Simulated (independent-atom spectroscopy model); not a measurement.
## Ion backscattering of PrN

Material: PrN, density 7.263 g/cm³ (from a DFT-relaxed cell). Calculated for a thin film: kinematic factor at the mean atomic weight, Rutherford cross section in the laboratory frame with L'Ecuyer screening, area = atoms × cross section. Energy loss, isotope splitting and nuclear resonances are left out, resolution is ideal, and atoms about as light as the ion give no peak.

Conditions: 1.5 MeV ⁴He ions, scattering angle 160°.

```csv
energy (keV),assignment,relative intensity,kinematic factor,cross section (b/sr)
479,N,1.2,0.3194,0.102
1343,Pr,100.0,0.8956,8.38
```

Task: How do the shares of the listed intensity compare with the atomic fractions?

Result: Pr: 98.8 % of the intensity, 50.0 % of the atoms; N: 1.2 % of the intensity, 50.0 % of the atoms. The Rutherford cross section grows roughly as Z².
